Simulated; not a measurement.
The system is MgAl2C2.

```
Al Mg C
1.0
     3.37700    0.00000    0.00000
    -1.68850    2.92457    0.00000
     0.00000    0.00000    5.81700
Al Mg C
2 1 2
Direct
  0.66667 0.33333 0.62270
  0.33333 0.66667 0.37730
  0.00000 0.00000 0.00000
  0.66667 0.33333 0.26540
  0.33333 0.66667 0.73460
```

* Program: an electronic-structure code
* Task: relaxation of cell and atoms
* Functional: RPBE
* Potentials or basis: built-in PAW
* Cutoff: 420 eV (not typed: the program's choice for these potentials)
* k mesh: 9 × 9 × 5
* Occupations: fermi-dirac, width 0.05 eV
* Spin: no spin polarisation

At the start: volume 11.49 Å³/atom.

Q: Where does the relaxation end?

A: It ends after 9 steps and the volume is 11.86 Å³/atom (+3.2 %); space group P-3m1 (No. 164, to 0.05 Å).

The path:
```csv
step,energy change (eV),largest force (eV/Å),volume (Å³)
1,0.0000,3.0993,57.45
2,-0.3692,1.1346,58.05
3,-0.4513,0.6074,59.25
4,-0.4992,0.1937,59.39
5,-0.5076,0.0237,59.26
6,-0.5076,0.0007,59.28
7,-0.5100,0.0003,59.28
8,-0.5099,0.0014,59.31
9,-0.5100,0.0014,59.31
```

Final structure:
```
Al Mg C
1.0
     3.41238    0.00000    0.00000
    -1.70619    2.95521    0.00000
     0.00000    0.00000    5.88112
Al Mg C
2 1 2
Cartesian
  1.7062 0.9851 3.8201
  0.0000 1.9701 2.0610
  0.0000 0.0000 0.0000
  1.7062 0.9851 1.5925
  0.0000 1.9701 4.2886
```

Caveat: the plane-wave basis is chosen anew once the cell has moved, so the energies of steps on either side of that aren't comparable; the PAW data sets come from PBE, with cores solved anew for the run's functional, which leaves a small shift of forces and pressure.

Run time: the RPBE cell relaxation behind this (5 atoms in its input) took 17 s (wall time) on 2 threads of Intel Xeon Platinum 8259CL (Skylake/Cascade Lake), with a peak memory of 0.42 GiB. The command was `dft run input.yaml --threads 2 --pin off --max-ram 5632MiB --backend cpu --events-out ev --progress --plain --runs-dir out`. The host was shared, so the time is rough. The program was a development build.
